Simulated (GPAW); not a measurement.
Runs of GPAW 26.7.0 on TaS2. The structure is trigonal, space group P-3m1 (No. 164). The conventional cell has a = 3.350 Å, b = 3.350 Å, c = 5.860 Å, α = 90.00°, β = 90.00°, γ = 120.00°. Around Ta (site symmetry -3m) lie 6 S at 2.43 Å. Around S (site symmetry 3m) lie 3 Ta at 2.43 Å. 

| task | level | potentials or basis | spin | U | cell | k mesh | cutoff (eV) | maxiter | optimizer | fmax | max steps | target pressure | mesh quality | gap on the mesh (eV) | pressure (GPa) | largest force (eV/Å) |
| --- | --- | --- | --- | --- | --- | --- | --- | --- | --- | --- | --- | --- | --- | --- | --- | --- |
| relaxation of cell and atoms | TASK | GPAW PAW data sets (gpaw-data 1.2.1), pw | off | - | relaxed to 10 GPa | 7 × 7 × 4 | 600 | 150 | LBFGS | 0.02 eV/Å | 60 | 10 GPa | not flagged | none | 10.1 | 0.01 |
| single point | PBE+U | GPAW PAW data sets (gpaw-data 1.2.1), other valence, pw | off | Ta d U = 7 eV | volume scaled by 0.92 | 8 × 8 × 4 | 450 | 80 | - | - | - | - | not flagged | none | 36.1 | 3.57 |
| relaxation of cell and atoms | PW91 | PAW data sets generated in the run's folder for this functional, pw | off | - | relaxed | 7 × 7 × 4 | 600 | 150 | BFGS | 0.05 eV/Å | 100 | - | not flagged | none | 0.1 | 0.02 |
| band structure | vdW-DF2 | GPAW PAW data sets (gpaw-data 1.2.1), pw | SOC, no magnetisation | - | as given | 7 × 7 × 4 | 600 | 150 | - | - | - | - | not flagged | - | - | (a) |

Alike in all rows: smearing fermi-dirac 0.05 eV.

Fill in the values left out.

(a) 1.90.

Caveats: the real-space grid changes only in steps as the cell moves (some runs); the PAW data sets were made with another functional, which shifts forces and pressure a little (some runs); the cutoff is short for stress and forces, so pressures can be off by a GPa or more (some runs); U without spin polarisation on a metal has little footing (some runs); this functional lacks dispersion, which binds the layers, so the pressure and a relaxed spacing across them are unreliable (some runs); spin-orbit coupling was added after a scalar SCF, so levels and gaps hold it while energy, forces, pressure and moments don't (some runs).

A k mesh can miss the band edges, and rows without SOC leave out spin-orbit coupling on Ta.

A gap of «none» marks a metal or a gap under the smearing width.

The runs don't all hold the same shells in valence.

Wall-clock times with 3 atoms in the input: PBE+U single point, 19 s; vdW-DF2 band structure, 61 s; PW91 cell relaxation, 3.5 min; TASK cell relaxation, 16 min. They ran on one thread of Arm Neoverse V1 or Arm Neoverse V2. The times give a sense of scale, and aren't a controlled comparison. The hosts were shared, so the times are rough.
